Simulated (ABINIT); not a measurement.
# InAs (F-43m) in ABINIT: notebook

One crystal, InAs, is run at these levels: LDA, revPBE, WC, SOGGA; tasks: band structure, equation of state.

Program: ABINIT 10.8.3 (patched build). These are calculated values, not measurements. Logs are shortened: lines on timing, memory, paths and dates and some standing lists are left out, and cuts for length are marked. The log counts tension as positive stress, the text compression.

**What was measured.**

A printed reference work, data compilation reports, for a bulk crystal of InAs at 4.2 K: band gap 0.418 eV (direct).

The runs below are set against these values where they give the same quantity.

### Step 1. The crystal as given

The structure is cubic, space group F-43m (No. 216). Conventional cell: a = 6.036 Å, b = 6.036 Å, c = 6.036 Å, α = 90.00°, β = 90.00°, γ = 90.00°. Around In (site symmetry -43m) lie 4 As at 2.61 Å. As (site symmetry -43m) is surrounded by 4 In at 2.61 Å.

### Step 2. Band structure, LDA

run.abi reads:

```
ndtset 2

pp_dirpath "./"
pseudos "In.LDA_PW-JTH_sp.xml, As.LDA_PW-JTH_sp.xml"

acell 3*1.0
rprim
     0.0000000000     5.7031934441     5.7031934441
     5.7031934441     0.0000000000     5.7031934441
     5.7031934441     5.7031934441     0.0000000000
ntypat 2
znucl 49 33
natom 2
typat 1 2
xred
     0.0000000000     0.0000000000     0.0000000000
     0.7500000000     0.7500000000     0.7500000000

ecut 408.170794 eV
pawecutdg 30.0

ixc 7

occopt 3
tsmear 0.05 eV

nstep 100

iomode 3
prtwf 0
prteig 0
prtebands 0
prtden1 1
prtvha1 1
prtvclmb1 1
prtpot1 1

kptopt1 1
ngkpt1 8 8 8
nshiftk1 1
shiftk1 0.0 0.0 0.0
nband1 8
tolvrs1 1.0e-9

iscf2 -2
getden2 1
nband2 12
nbdbuf2 2
tolwfr2 1.0e-12
kptopt2 -9
ndivsm2 5
prteig2 1
prtvol2 -3
kptbounds2
     0.0000000000     0.0000000000     0.0000000000
     0.5000000000     0.0000000000     0.5000000000
     0.5000000000     0.2500000000     0.7500000000
     0.3750000000     0.3750000000     0.7500000000
     0.0000000000     0.0000000000     0.0000000000
     0.5000000000     0.5000000000     0.5000000000
     0.6250000000     0.2500000000     0.6250000000
     0.5000000000     0.2500000000     0.7500000000
     0.5000000000     0.5000000000     0.5000000000
     0.3750000000     0.3750000000     0.7500000000
```

Potentials or basis: JTH PAW LDA v2.0 sp.

On the command line:

```
$ abinit run.abi > log 2>&1
```

run.abo:

```text
.Version 10.8.3 of ABINIT
 DATASET    1 : space group F-4 3 m (#216); Bravais cF (face-center cubic)
================================================================================
 Values of the parameters that define the memory need for DATASET  1.
     intxc =       0    ionmov =       0      iscf =      17    lmnmax =      13
     lnmax =       5     mgfft =      30  mpssoang =       3    mqgrid =    3001
     natom =       2  nloc_mem =       2    nspden =       1   nspinor =       1
    nsppol =       1      nsym =      24    n1xccc =       1    ntypat =       2
    occopt =       3   xclevel =       1
       mpw =        1036          nfft =       27000          nkpt =          29
 PAW method is used; the additional fine FFT grid is defined by:
   mgfftf=        40    nfftf =     64000
================================================================================
================================================================================

 DATASET    2 : space group F-4 3 m (#216); Bravais cF (face-center cubic)
================================================================================
 Values of the parameters that define the memory need for DATASET  2.
     intxc =       0    ionmov =       0      iscf =      -2    lmnmax =      13
     lnmax =       5     mgfft =      30  mpssoang =       3    mqgrid =    3001
     natom =       2  nloc_mem =       2    nspden =       1   nspinor =       1
    nsppol =       1      nsym =      24    n1xccc =       1    ntypat =       2
    occopt =       3   xclevel =       1
       mpw =        1040          nfft =       27000          nkpt =          87
 PAW method is used; the additional fine FFT grid is defined by:
   mgfftf=        40    nfftf =     64000
================================================================================
================================================================================

--------------------------------------------------------------------------------
------------- Echo of variables that govern the present computation ------------
--------------------------------------------------------------------------------
 -outvars: echo values of preprocessed input variables --------
            acell      1.0000000000E+00  1.0000000000E+00  1.0000000000E+00 Bohr
              amu      1.14820000E+02  7.49215900E+01
             ecut      1.50000000E+01 Hartree
           getden1          0
           getden2          1
             iscf1         17
             iscf2         -2
              ixc           7
           jdtset        1    2
           kptopt1          1
           kptopt2         -9
         kptrlatt        8    0    0      0    8    0      0    0    8
          kptrlen1     6.45242681E+01
          kptrlen2     3.00000000E+01
            natom           2
            nband1          8
            nband2         12
           nbdbuf1          0
           nbdbuf2          2
           ndtset           2
           ndivsm1          0
           ndivsm2          5
            ngfft          30      30      30
          ngfftdg          40      40      40
             nkpt1         29
             nkpt2         87
            nstep         100
             nsym          24
           ntypat           2
           occopt           3
        pawecutdg      3.00000000E+01 Hartree
        prtebands           0
           prteig1          0
           prteig2          1
           prtpot1          1
           prtpot2          0
         prtvclmb1          1
         prtvclmb2          0
           prtvha1          1
           prtvha2          0
           prtvol1          0
           prtvol2         -3
            prtwf           0
            rprim      0.0000000000E+00  5.7031934441E+00  5.7031934441E+00
                       5.7031934441E+00  0.0000000000E+00  5.7031934441E+00
                       5.7031934441E+00  5.7031934441E+00  0.0000000000E+00
[... 248 lines left out ...]
         ecut(hartree)=     15.000   => boxcut(ratio)=   2.13579

 Fine grid specifications (used for densities):

 getcut: wavevector=  0.0000  0.0000  0.0000  ngfft=  40  40  40
         ecut(hartree)=     30.000   => boxcut(ratio)=   2.01141
--------------------------------------------------------------------------------

================================================================================
 Non-SCF case, kpt    1 (  0.00000  0.00000  0.00000), residuals and eigenvalues=
  3.87E-13  6.16E-13  6.35E-13  7.35E-13  5.29E-13  6.66E-13  2.12E-13  5.91E-13
  4.63E-13  6.02E-13  9.48E-12  8.13E-13
 -4.6766E-01 -4.0372E-02 -2.8092E-02 -2.8092E-02 -2.8092E-02  1.1485E-01
  1.1485E-01  1.1485E-01  2.4327E-01  3.2605E-01  3.2605E-01  3.5657E-01
 Non-SCF case, kpt    2 (  0.03571  0.00000  0.03571), residuals and eigenvalues=
  7.67E-13  2.13E-13  8.22E-13  6.51E-13  3.54E-13  5.65E-13  2.15E-13  1.55E-13
  2.67E-13  5.44E-13  3.33E-12  1.42E-06
 -4.6709E-01 -5.5222E-02 -3.0094E-02 -3.0094E-02 -1.3248E-02  1.1196E-01
  1.1758E-01  1.1758E-01  2.4765E-01  3.1157E-01  3.2663E-01  3.5800E-01
 Non-SCF case, kpt    3 (  0.07143  0.00000  0.07143), residuals and eigenvalues=
[... 410 lines left out ...]
  5.11E-13  5.04E-13  2.48E-13  3.51E-13  2.89E-13  5.74E-13  5.19E-13  2.23E-13
  2.33E-13  5.04E-13  4.10E-12  2.77E-08
 -4.0631E-01 -2.3816E-01 -1.4903E-01 -9.3070E-02  5.2706E-02  1.4863E-01
  2.0991E-01  2.2003E-01  2.6484E-01  3.3104E-01  4.1916E-01  4.5904E-01
 Non-SCF case, kpt   86 (  0.38889  0.38889  0.72222), residuals and eigenvalues=
  9.29E-13  6.46E-13  1.95E-13  1.99E-13  1.72E-13  5.13E-13  2.18E-13  1.41E-13
  7.76E-13  3.38E-13  1.52E-08  3.48E-07
 -4.0401E-01 -2.3949E-01 -1.5189E-01 -9.7315E-02  4.9141E-02  1.4114E-01
  2.2430E-01  2.3470E-01  2.5645E-01  3.3249E-01  4.4208E-01  4.7076E-01
 Non-SCF case, kpt   87 (  0.37500  0.37500  0.75000), residuals and eigenvalues=
  7.14E-13  4.29E-13  6.04E-13  1.81E-13  2.17E-13  2.65E-13  2.88E-13  4.73E-13
  3.26E-13  3.04E-13  2.80E-08  1.72E-06
 -4.0266E-01 -2.4093E-01 -1.5085E-01 -1.0071E-01  4.6012E-02  1.2846E-01
  2.3928E-01  2.4613E-01  2.5526E-01  3.3933E-01  4.4689E-01  4.8756E-01

--- !ResultsGS
iteration_state: {dtset: 2, }
comment   : Summary of ground state results
lattice_vectors:
- [  0.0000000,   5.7031934,   5.7031934, ]
- [  5.7031934,   0.0000000,   5.7031934, ]
- [  5.7031934,   5.7031934,   0.0000000, ]
lattice_lengths: [   8.06553,    8.06553,    8.06553, ]
lattice_angles: [ 60.000,  60.000,  60.000, ] # degrees, (23, 13, 12)
lattice_volume:   3.7100888E+02
convergence: {deltae:  0.000E+00, res2:  0.000E+00, residm:  9.990E-13, diffor:  0.000E+00, }
etotal    :  -8.66022291E+00
entropy   :   0.00000000E+00
fermie    :  -2.63739583E-02
cartesian_stress_tensor: null
pressure_GPa: null
xred      :
- [  0.0000E+00,   0.0000E+00,   0.0000E+00, In]
- [  7.5000E-01,   7.5000E-01,   7.5000E-01, As]
cartesian_forces: null
force_length_stats: {min: null, max: null, mean: null, }
...

 Integrated electronic density in atomic spheres:
 ------------------------------------------------
 Atom  Sphere_radius  Integrated_density
    1        2.90115          2.35150760
    2        2.10392          2.72317980

================================================================================

 ----iterations are completed or convergence reached----

 Mean square residual over all n,k,spin=   46.095E-14; max=  99.904E-14
 reduced coordinates (array xred) for    2 atoms
       0.000000000000      0.000000000000      0.000000000000
       0.750000000000      0.750000000000      0.750000000000

 cartesian coordinates (angstrom) at end:
    1      0.00000000000000     0.00000000000000     0.00000000000000
    2      4.52699999691250     4.52699999691250     4.52699999691250
 length scales=  1.000000000000  1.000000000000  1.000000000000 bohr
              =  0.529177210544  0.529177210544  0.529177210544 angstroms
 Eigenvalues (hartree) for nkpt=  87  k points:
 kpt#   1, nband= 12, wtk=  1.00000, kpt=  0.0000  0.0000  0.0000 (reduced coord)
  -0.46766   -0.04037   -0.02809   -0.02809   -0.02809    0.11485    0.11485    0.11485
   0.24327    0.32605    0.32605    0.35657
 kpt#   2, nband= 12, wtk=  1.00000, kpt=  0.0357  0.0000  0.0357 (reduced coord)
  -0.46709   -0.05522   -0.03009   -0.03009   -0.01325    0.11196    0.11758    0.11758
   0.24765    0.31157    0.32663    0.35800
 kpt#   3, nband= 12, wtk=  1.00000, kpt=  0.0714  0.0000  0.0714 (reduced coord)
  -0.46541   -0.07469   -0.03563   -0.03563    0.00610    0.10434    0.12528    0.12528
   0.25931    0.28829    0.32837    0.36228
 kpt#   4, nband= 12, wtk=  1.00000, kpt=  0.1071  0.0000  0.1071 (reduced coord)
  -0.46262   -0.09420   -0.04362   -0.04362    0.02500    0.09408    0.13687    0.13687
   0.26141    0.28061    0.33127    0.36939
 kpt#   5, nband= 12, wtk=  1.00000, kpt=  0.1429  0.0000  0.1429 (reduced coord)
  -0.45878   -0.11345   -0.05296   -0.05296    0.04247    0.08291    0.15121    0.15121
   0.24217    0.30104    0.33533    0.37931
 kpt#   6, nband= 12, wtk=  1.00000, kpt=  0.1786  0.0000  0.1786 (reduced coord)
  -0.45394   -0.13233   -0.06277   -0.06277    0.05717    0.07195    0.16743    0.16743
[... 230 lines left out ...]
  -0.41209   -0.23822   -0.13101   -0.08289    0.05596    0.13564    0.18807    0.21580
   0.28599    0.33863    0.36525    0.43748
 kpt#  84, nband= 12, wtk=  1.00000, kpt=  0.4167  0.4167  0.6667 (reduced coord)
  -0.40914   -0.23770   -0.14194   -0.08817    0.05568    0.14534    0.20397    0.20796
   0.27491    0.33349    0.39117    0.44887
 kpt#  85, nband= 12, wtk=  1.00000, kpt=  0.4028  0.4028  0.6944 (reduced coord)
  -0.40631   -0.23816   -0.14903   -0.09307    0.05271    0.14863    0.20991    0.22003
   0.26484    0.33104    0.41916    0.45904
 kpt#  86, nband= 12, wtk=  1.00000, kpt=  0.3889  0.3889  0.7222 (reduced coord)
  -0.40401   -0.23949   -0.15189   -0.09732    0.04914    0.14114    0.22430    0.23470
   0.25645    0.33249    0.44208    0.47076
 kpt#  87, nband= 12, wtk=  1.00000, kpt=  0.3750  0.3750  0.7500 (reduced coord)
  -0.40266   -0.24093   -0.15085   -0.10071    0.04601    0.12846    0.23928    0.24613
   0.25526    0.33933    0.44689    0.48756

== END DATASET(S) ==============================================================
================================================================================

 -outvars: echo values of variables after computation  --------
            acell      1.0000000000E+00  1.0000000000E+00  1.0000000000E+00 Bohr
           etotal1    -8.6602229128E+00
            fcart1    -7.3770216676E-31  5.8784892680E-48  7.3770216676E-31
                       7.3770216676E-31 -5.8784892680E-48 -7.3770216676E-31
            rprim      0.0000000000E+00  5.7031934441E+00  5.7031934441E+00
                       5.7031934441E+00  0.0000000000E+00  5.7031934441E+00
                       5.7031934441E+00  5.7031934441E+00  0.0000000000E+00
           strten1    -3.4056266507E-05 -3.4056266507E-05 -3.4056266507E-05
                       0.0000000000E+00  0.0000000000E+00  0.0000000000E+00
           xangst      0.0000000000E+00  0.0000000000E+00  0.0000000000E+00
                       4.5269999969E+00  4.5269999969E+00  4.5269999969E+00
             xred      0.0000000000E+00  0.0000000000E+00  0.0000000000E+00
                       7.5000000000E-01  7.5000000000E-01  7.5000000000E-01
 Calculation completed.
```

It took 22 s on 1 thread of Arm Neoverse V1, shared host; peak memory 0.11 GiB.

What came out:

```yaml
Free_energy: -235.6567 eV
Pressure: 1.0 GPa
Band_gap_on_the_k_mesh: none (metal or under the smearing width)
```

Levels at the corners of the path, in eV from the Fermi level:
| point | band 1 | band 2 | band 3 | band 4 | band 5 | band 6 | band 7 | band 8 |
| --- | --- | --- | --- | --- | --- | --- | --- | --- |
| Γ | -12.01 | -0.38 | -0.05 | -0.05 | -0.05 | 3.84 | 3.84 | 3.84 |
| X | -10.21 | -5.99 | -2.40 | -2.40 | 1.38 | 1.93 | 9.11 | 9.18 |
| W | -10.18 | -5.83 | -3.07 | -2.97 | 4.18 | 4.22 | 4.91 | 5.99 |
| K | -10.24 | -5.84 | -3.39 | -2.02 | 1.97 | 4.21 | 7.23 | 7.42 |
| Γ | -12.01 | -0.38 | -0.05 | -0.05 | -0.05 | 3.84 | 3.84 | 3.84 |
| L | -10.73 | -5.90 | -1.05 | -1.05 | 0.80 | 4.62 | 4.62 | 6.75 |
| U | -10.24 | -5.84 | -3.39 | -2.02 | 1.97 | 4.21 | 7.23 | 7.42 |
| W | -10.18 | -5.83 | -3.07 | -2.97 | 4.18 | 4.22 | 4.91 | 5.99 |
| L | -10.73 | -5.90 | -1.05 | -1.05 | 0.80 | 4.62 | 4.62 | 6.75 |
| K | -10.24 | -5.84 | -3.39 | -2.02 | 1.97 | 4.21 | 7.23 | 7.42 |

Caveat: spin-orbit coupling is left out, which moves the levels of the heavy elements; this set keeps more shells in the core, which shifts pressures and gaps; this crystal is a semiconductor, whose small gap the functional closes, so the metal is an error of the method; the atomic spheres overlap.

### Step 3. Equation of state, revPBE

run.abi reads:

```
# Datasets: one volume each
ndtset 7
getwfk -1
scalecart1 3*0.9795861087
scalecart2 3*0.9864848297
scalecart3 3*0.9932883884
scalecart4 3*1.0000000000
scalecart5 3*1.0066227096
scalecart6 3*1.0131594038
scalecart7 3*1.0196128224

# Pseudopotentials
pp_dirpath "./"
pseudos "In.GGA_PBE-JTH_sp.xml, As.GGA_PBE-JTH_sp.xml"

# Structure
acell 3*1.0 Angstrom
rprim
     0.0000000000     3.0180000000     3.0180000000
     3.0180000000     0.0000000000     3.0180000000
     3.0180000000     3.0180000000     0.0000000000
ntypat 2
znucl 49 33
natom 2
typat 1 2
xred
     0.0000000000     0.0000000000     0.0000000000
     0.7500000000     0.7500000000     0.7500000000

# Plane-wave basis
ecut 408.170794 eV
pawecutdg 30.0
pawovlp 30

# k points
kptopt 1
ngkpt 8 8 8
nshiftk 1
shiftk 0.0 0.0 0.0

# Exchange and correlation
ixc 14

# Bands and occupations
nband 8
occopt 3
tsmear 0.05 eV

# SCF cycle
nstep 100
tolvrs 1.0e-9

# Output
iomode 3
prtwf 1
prtden 0
prteig 0
prtebands 0
```

Potentials or basis: JTH PAW PBE v2.0 sp.

On the command line:

```
$ abinit run.abi > log 2>&1
```

Wall time 55 s (1 thread of Arm Neoverse V1, shared host); peak memory 0.14 GiB.

The run converged. Its results:

```
Equilibrium volume : 30.75 Å³/atom (rough: see the caveat)
Bulk modulus       : 47 GPa (rough)
```

Energy against volume, from the lowest point:
```
volume (Å³/atom)  energy (meV/atom)
          25.840             145.05
          26.389             106.82
          26.939              74.70
          27.489              48.74
          28.039              27.97
          28.588              11.78
          29.138               0.00
```

Caveat: the cutoff is too short for stress, so the log's stress isn't used; pressures at fixed basis lie under the slope of the energies; the minimum lies near or beyond the end of the volumes run; the PAW data sets were made with another functional, which shifts forces and pressure a little; this set keeps more shells in the core, which shifts pressures and gaps; the atomic spheres overlap.

[end of part 1 of 2]
